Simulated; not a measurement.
Input of a run:

File input.yaml:

```yaml
crystal:
  lattice:
    - [0.0, 2.179, 2.179]
    - [2.179, 0.0, 2.179]
    - [2.179, 2.179, 0.0]
  atoms:
    - { symbol: Si, position: [0.0, 0.0, 0.0] }
    - { symbol: C, position: [0.75, 0.75, 0.75] }
kpoints:
  mp_grid: { grid: [10, 10, 10] }
scf:
  occupations: { method: gaussian, width: 0.028 }
hamiltonian:
  xc: pbe
  pseudopotentials: { kind: all_electron, lapw: { basis_error: 0.001 } }
output:
  forces: true
  stress: true
  eigenvalues: true
```

Potentials or basis: all-electron LAPW, scalar-relativistic.

The run is started by

```bash
$ dft run input.yaml --threads 1 --pin off --max-ram 3072MiB --backend cpu --events-out ev --progress --plain --runs-dir out
```

Question: Predict the pressure.

Answer: 3.3 GPa.

Question: Estimate the band gap on the k mesh.

Answer: 1.36 eV, indirect (least direct gap 4.55 eV).

**What was measured.**

“Insight into the structural, elastic and electronic properties of a new orthorhombic 6O-SiC polytype”, 2020, pmc:7200658 quotes, for a bulk crystal of SiC: band gap 2.4 eV (indirect).

Measured gap of SiC: 2.4 eV (indirect; quoted in “Insight into the structural, elastic and electronic properties of a new orthorhombic 6O-SiC polytype”, 2020, pmc:7200658). This calculation gives 1.36 eV (-1.04 eV). The value is that of PBE on a finite k mesh, which can miss the band edges, without temperature or zero-point motion. Semilocal functionals fall short of measured gaps as a rule.

Timing: the PBE single point behind this (2 atoms in its input) took 11 s of wall time on one thread of Intel Xeon at 2.5 GHz (Skylake/Cascade Lake), with a peak memory of 0.27 GiB. The host was shared with other jobs. The program was a development build.
